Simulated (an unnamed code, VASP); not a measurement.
# TiPt: VASP beside the unnamed code

```xyz
2
Lattice="3.2040 0.0000 0.0000 0.0000 3.2040 0.0000 0.0000 0.0000 3.2040" Properties=species:S:1:pos:R:3 pbc="T T T"
Ti    0.0000    0.0000    0.0000
Pt    1.6020    1.6020    1.6020
```

Alike in both runs: task single point; functional r2SCAN; k mesh 6 × 6 × 6; occupations gaussian, width 0.1 eV; no spin polarisation.

|  | VASP | unnamed code |
| --- | --- | --- |
| version | VASP 6.6.1 | unnamed code |
| potentials or method | VASP PAW PBE potentials, release 64 (Ti_sv, Pt) | scalar-relativistic, plane waves, PAW |
| plane-wave cutoff (eV) | 520 | 500 |
| valence electrons in the cell | 22 | 30 |

|  | VASP | unnamed code | unnamed code less VASP |
| --- | --- | --- | --- |
| gap on the k mesh at the Fermi level (eV) | none | none | - |
| pressure (GPa) | -7.4 | -7.9 | -0.46 |

A gap of «none» marks a metal or a gap that the smearing closes. The two sets of potentials don't hold the same shells in valence.

Caveats: the PAW data sets were made with another functional, which shifts forces and pressure a little (VASP). Spin-orbit coupling is left out, which matters for the levels of Pt.
